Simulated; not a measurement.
Density of states of CrCl$_{3}$ (R-3, a = 5.934 Å, b = 5.934 Å, c = 18.409 Å, α = 90.00°, β = 90.00°, γ = 120.00°), in states per eV and primitive cell, averaged over bins of 0.4 eV. Computed with DFT PBEsol, scalar-relativistic, plane waves, PAW.

Cutoff 420 eV; k points 6×6×6 on the computed 8-atom cell (Γ-centred); Gaussian smearing, width 0.02 eV; collinear spin from starting moments 2.87 2.87 0 0 0 0 0 0 μB.

The cell is relaxed at this level. The states (both spins) are summed by tetrahedra on a 9×9×9 mesh at the self-consistent density. Energies are bin centres; the table starts no lower than −8 eV and ends at 6 eV, or lower where the solved bands end.

The gap is 1.66 eV at this level, with the zero inside it.

```
E − E_F (eV) total Cl 3p up Cl 3p down Cr 3d up Cr 3d down Cl 3s up Cr 4s up
       -6.15   4.00      2.00        1.18      0.24        0.07      0.06      0.25
       -5.75   4.12      1.97        1.26      0.37        0.09      0.12      0.12
       -5.35  12.78      5.97        4.55      1.45        0.34      0.05      0.03
       -4.95  12.27      4.74        4.76      1.85        0.64      0.06      0.01
       -4.55   8.31      2.05        4.41      0.70        0.94      0.04      0.02
       -4.15   6.61      2.39        2.73      0.67        0.62      0.06      0.01
       -3.75   8.34      3.12        3.79      0.75        0.47      0.05      0.02
       -3.35   9.62      4.11        4.45      0.58        0.30      0.03      0.01
       -2.95  10.63      4.72        4.87      0.64        0.24      0.02      0.02
       -2.55  11.75      4.70        6.31      0.43        0.21      0.01      0.01
       -2.15   1.57      0.06        1.47      0.00        0.03      0.00      0.00
       -1.75   2.50      0.31        0.00      2.15        0.00      0.00      0.01
       -1.35   5.31      1.46        0.00      3.76        0.00      0.00      0.02
       -0.95   7.19      2.31        0.00      4.74        0.00      0.00      0.02
       -0.55   0.00      0.00        0.00      0.00        0.00      0.00      0.00
       -0.15   0.00      0.00        0.00      0.00        0.00      0.00      0.00
        0.25   0.00      0.00        0.00      0.00        0.00      0.00      0.00
        0.65   0.28      0.09        0.00      0.17        0.00      0.01      0.00
        1.05  14.31      3.59        0.44      5.60        4.01      0.29      0.00
        1.45   6.75      0.00        0.73      0.00        5.85      0.00      0.00
        1.85   3.66      0.00        0.38      0.00        3.20      0.00      0.00
        2.25   7.43      0.00        1.82      0.00        5.15      0.00      0.00
        2.65   2.57      0.00        0.65      0.00        1.76      0.00      0.00
        3.05   0.00      0.00        0.00      0.00        0.00      0.00      0.00
        3.45   0.00      0.00        0.00      0.00        0.00      0.00      0.00
        3.85   0.00      0.00        0.00      0.00        0.00      0.00      0.00
        4.25   0.00      0.00        0.00      0.00        0.00      0.00      0.00
        4.65   0.00      0.00        0.00      0.00        0.00      0.00      0.00
        5.05   0.10      0.00        0.00      0.00        0.00      0.02      0.05
        5.45   0.29      0.01        0.01      0.00        0.00      0.03      0.10
```

The columns after the total are the main Löwdin projections on the occupied valence shells of the potentials; 4 others are left out. The rest of the total lies in those, in shells that are empty in the free atom, which aren't projected, and between the atoms.

Moments started parallel, and an antiferromagnetic order may lie lower. The cell holds layers, and where no dispersion correction was added their binding is poorly described.

Only this magnetic start was tried.

Whether CrCl3 exists in this form wasn't checked.

Cost: 1 run of about 4.6 core-minutes, on AMD EPYC 7R43 (Zen 3) (shared hosts).